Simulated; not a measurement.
Crystal: HgBr (Kuzminite).

```xyz
4
Lattice="-2.3300 2.3300 5.5600 2.3300 -2.3300 5.5600 2.3300 2.3300 -5.5600" Properties=species:S:1:pos:R:3 pbc="T T T"
Hg    0.0000    0.0000    9.8301
Hg    0.0000    0.0000    1.2899
Br    0.0000    0.0000    7.2614
Br    0.0000    0.0000    3.8586
```

Base run:

* Program: an electronic-structure code
* Functional: LDA
* Potentials or basis: built-in PAW
* Cutoff: 420 eV
* Density cutoff: 1680 eV
* k mesh: 8 × 8 × 8
* Occupations: fixed
* Spin: no spin polarisation

Its results: band gap on the k mesh 1.87 eV, indirect (least direct gap 2.53 eV); pressure -2.2 GPa; largest force 0.196 eV/Å.

Question: The run is repeated on the same cell with these changes: functional from LDA to r2SCAN; cutoff from 420 eV to 500 eV; density cutoff from 1680 eV to 2000 eV; level from lda to r2scan. What comes out?

Answer: Band gap on the k mesh 2.33 eV, indirect (least direct gap 3.00 eV); pressure 1.0 GPa; largest force 0.079 eV/Å.

Caveats: the k mesh misses the band edges, so the gap on the mesh is wider than the one along the path; spin-orbit coupling is left out, which moves the levels of the heavy elements; the PAW data sets come from PBE, with cores solved anew for the run's functional, which leaves a small shift of forces and pressure.

Not every run made on this cell is shown here.

Wall times with 4 atoms in the input: LDA band structure, 5 s; r2SCAN band structure, 10 s. They ran on 2 threads of AMD EPYC 7R13 (Zen 3). Launch command: `dft run input.yaml --threads 2 --pin off --max-ram 29491MiB --backend cpu --events-out ev --progress --plain --runs-dir out`. This isn't a like-for-like benchmark. The hosts were shared, and the program was a development build.
